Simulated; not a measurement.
# Two states of EuAgP

```
Ag P Eu
1.0
     4.34897    0.00000    0.00000
    -2.17449    3.76632    0.00000
     0.00000    0.00000    7.97262
Ag P Eu
2 2 2
Direct
  0.33330 0.66670 0.75000
  0.66660 0.33330 0.25000
  0.33330 0.66670 0.25000
  0.66660 0.33330 0.75000
  0.00000 0.00000 0.00000
  0.00000 0.00000 0.50000
```

The numbers come from plane-wave PAW DFT: PBE, with U_eff = 3.9 eV on Eu f (atomic projectors), 420 eV, 6×6×3 Γ-centred k points, fermi-dirac occupations (width 0.1 eV). Nothing was relaxed.

State A: Eu5 up, Eu6 down (collinear spin). State B: Eu5 up, Eu6 up (collinear spin).

Question: Which state is lower, and how do they differ?

Answer: State B is lower by 2.3 meV an atom at zero smearing. So small a gap isn't resolved on this mesh where a state is a metal.

```tsv
state	free energy (meV/atom)	largest moment in a small sphere (μB)	net moment (μB/cell)	gap on mesh (eV)	pressure (GPa)	largest force (eV/Å)
A	2.3	6.90	0.00	metal	3.4	0.00
B	0.0	6.89	14.02	metal	3.3	0.00
```

Origin: a database entry at a rescaled volume.

Cost: of two timed runs behind this (inputs of 6 atoms), the shorter took 3.8 min of wall time and the longer 5.1 min, on one thread of Arm Neoverse N1. The hosts were shared with other jobs. The program was a development build.
